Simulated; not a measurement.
## LDA, PBE, PBEsol and r²SCAN on LaSb

```
CELL_PARAMETERS angstrom
0.00000 3.28119 3.28119
3.28119 0.00000 3.28119
3.28119 3.28119 0.00000
ATOMIC_POSITIONS crystal
La 0.00000 0.00000 0.00000
Sb 0.50000 0.50000 0.50000
```

Atoms are numbered in the order listed.

Structure from Materials Project entry mp-1065 (possibly hypothetical), not relaxed further.

No spin–orbit coupling, which matters for the heavy atoms here.

One fixed cell is solved with several functionals by full-potential LAPW, scalar-relativistically. A positive pressure means that the functional wants a larger cell.

Numerical set-up: a Γ-centred 9×9×9 k mesh, Fermi–Dirac smearing of 0.05 eV, basis error target 0.25 meV/atom, no spin polarisation.

One of the runs gave P (GPa) = -0.29, lowest level at Γ above −25 eV, from the valence-band top or, without a gap, the Fermi level (eV) = -16.23. Which setting was it?
A. PBEsol
B. LDA
C. r²SCAN
D. PBE

D. The full set:
```csv
setting,P (GPa),"lowest level at Γ above −25 eV, from the valence-band top or, without a gap, the Fermi level (eV)"
r²SCAN,0.04,-16.99
LDA,-3.87,-16.17
PBEsol,-2.58,-16.17
PBE,-0.29,-16.23
```

Run times: 4 timed runs behind this (inputs of 2 atoms) took 19 to 63 s of wall time each, on one thread of Arm Neoverse V1 (where recorded). Launch command: `dft run input.yaml --threads 1 --pin off --max-ram 2048MiB --backend cpu --events-out ev --progress --plain --runs-dir out`. Some hosts were shared, so the times are rough. The program was a development build.
